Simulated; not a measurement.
GeS2: where the heat goes in a short trajectory

The calculation used DFT PBE+D3(BJ), scalar-relativistic, plane waves, PAW. Cutoff 420 eV, shifted (0.5, 0.5, 0.0 steps) 2×2×1 k-points, Fermi–Dirac smearing of 0.026 eV. The mesh is coarse. No spin polarisation.

24 atoms start on the lattice sites below (V = 527.0 Å³, 1.00 times the source cell's; static pressure -0.25 GPa, largest force component 0.01 eV/Å) with velocities drawn for 300 K; Langevin thermostat aiming at the same temperature, fixed cell, 190 steps of 3 fs.

```
CELL_PARAMETERS angstrom
0.00000 -6.97159 0.00000
-6.97159 0.00000 0.00000
0.00000 0.00000 -10.84329
ATOMIC_POSITIONS crystal
Ge 0.00000 0.00000 0.50000
Ge 0.50000 0.00000 0.50000
Ge 0.00000 0.50000 0.50000
Ge 0.50000 0.50000 0.50000
Ge 0.25000 0.25000 0.00000
Ge 0.75000 0.25000 0.00000
Ge 0.25000 0.75000 0.00000
Ge 0.75000 0.75000 0.00000
S 0.25000 0.50000 0.13134
S 0.75000 0.50000 0.13134
S 0.25000 0.00000 0.13134
S 0.75000 0.00000 0.13134
S 0.25000 0.50000 0.63134
S 0.75000 0.50000 0.63134
S 0.25000 0.00000 0.63134
S 0.75000 0.00000 0.63134
S 0.00000 0.25000 0.36866
S 0.50000 0.25000 0.36866
S 0.00000 0.75000 0.36866
S 0.50000 0.75000 0.36866
S 0.00000 0.25000 0.86866
S 0.50000 0.25000 0.86866
S 0.00000 0.75000 0.86866
S 0.50000 0.75000 0.86866
```

| t (fs) | T (K) | kinetic energy (meV/atom) | potential energy over the first frame (meV/atom) | P with the kinetic part (GPa) |
| --- | --- | --- | --- | --- |
| 0.0 | 288 | 37.2 | 0.0 | -0.07 |
| 39.0 | 357 | 46.1 | 28.3 | 0.01 |
| 78.0 | 241 | 31.2 | 39.9 | -0.61 |
| 117.0 | 244 | 31.6 | 41.8 | 0.10 |
| 156.0 | 292 | 37.7 | 33.6 | 0.62 |
| 195.0 | 272 | 35.1 | 32.2 | -0.59 |
| 234.0 | 324 | 41.8 | 33.3 | -0.21 |
| 273.0 | 263 | 34.0 | 40.0 | 0.31 |
| 312.0 | 257 | 33.2 | 38.7 | -0.38 |
| 351.0 | 354 | 45.8 | 31.7 | 0.79 |
| 390.0 | 238 | 30.7 | 36.3 | 0.51 |
| 429.0 | 253 | 32.7 | 28.6 | -0.56 |
| 468.0 | 284 | 36.7 | 33.2 | 0.81 |
| 507.0 | 330 | 42.7 | 36.2 | -0.11 |
| 546.0 | 307 | 39.6 | 43.3 | 0.00 |

T counts 3N degrees of freedom. Means over every step of the second half, not only the rows shown: T = 287 K, kinetic energy 37.1 meV/atom, potential energy 36.1 meV/atom, P = 0.18 GPa.

Q: Does the potential energy follow equipartition for harmonic vibrations?

A: In a harmonic crystal each vibration holds as much potential as kinetic energy on average; T is counted on all 3N degrees of freedom here, and the thermostat also drives the centre of mass, which has no potential energy, so the share is (N − 1)/N of the kinetic energy, 35.6 meV/atom. The run has 36.1, a ratio of 1.02. That is near one, as for a crystal vibrating about its sites. So short a run gives a rough mean.

Q: Split the rise of pressure into the kinetic part and the rest. Can a thermal Grüneisen parameter be estimated?

A: The program counts the kinetic part as N k_B T/V = 0.18 GPa. The pressure lies 0.43 GPa over the static one in all, so the forces add 0.25 GPa. For a harmonic mode with ω ∝ V^(−γ) and an amplitude that scales with the cell, the forces add (2γ − 2/3)U/V, which needs no equipartition; when U equals the kinetic energy K, this and the kinetic part 2K/(3V) sum to the Mie–Grüneisen γE_th/V. With U = N × 36.1 meV, γ = 1/3 + V ΔP_forces/(2U) = 0.80, for harmonic vibrations a mean over the modes weighted by their potential energy, for uniform scaling of the cell (in a layered or otherwise anisotropic crystal this differs from γ under hydrostatic pressure). Most solids fall between 1 and 3, and tetrahedral, framework and layered ones often lower; anharmonic motion and pressure swings in a cell of 24 atoms make this value uncertain by tenths or more.

Cost: 1 run of about 40 core-minutes (earlier runs that led there not counted), on Arm Neoverse V2 (shared hosts).